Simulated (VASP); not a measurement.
Here is a VASP 6.6.1 calculation.

File INCAR:

```
PREC = Accurate ; ENCUT = 520
EDIFF = 1E-7 ; ISMEAR = -1
SIGMA = 0.1 ; LREAL = F
LASPH = T ; NELM = 60
ALGO = Fast ; ISIF = 2
LWAVE = F ; LCHARG = F
GGA = PE ; NBANDS = 24
```

Contents of KPOINTS:

```
Automatic mesh
0
Gamma
  7 7 4
```

Contents of POSCAR:

```
TaN
1.0
    3.0687820000      0.0000000000      0.0000000000
   -1.5343910000      2.6576450000      0.0000000000
    0.0000000000      0.0000000000      4.9704200000
Ta N
2 2
Direct
    0.3333300000      0.6666700000      0.0000000000
    0.6666600000      0.3333300000      0.5000000000
    0.3333300000      0.6666700000      0.3850000000
    0.6666600000      0.3333300000      0.8850000000
```

Potentials or basis: VASP PAW PBE potentials, release 64 (Ta_pv, N).

Command:

```console
$ cat potpaw_PBE.64/Ta_pv/POTCAR potpaw_PBE.64/N/POTCAR > POTCAR
$ mpirun -np 1 vasp_std > vasp.out
```

(1) Estimate the pressure.

(2) Estimate the band gap on the k mesh.

(3) What does it give for the largest force?

Answers

(1) 127.0 GPa.

(2) none (metal or under the smearing width).

(3) 2.105 eV/Å.

Caveat: the pressure on the cell as given is tens of GPa; forces of over 1 eV/Å show positions far from the minimum, so gaps and moduli don't describe the material at rest.

Time and hardware: the PBE single point behind this (4 atoms in its input) needed 32 s on one MPI rank of AMD EPYC 9R45 (Zen 5). The host was shared, so the time is rough.
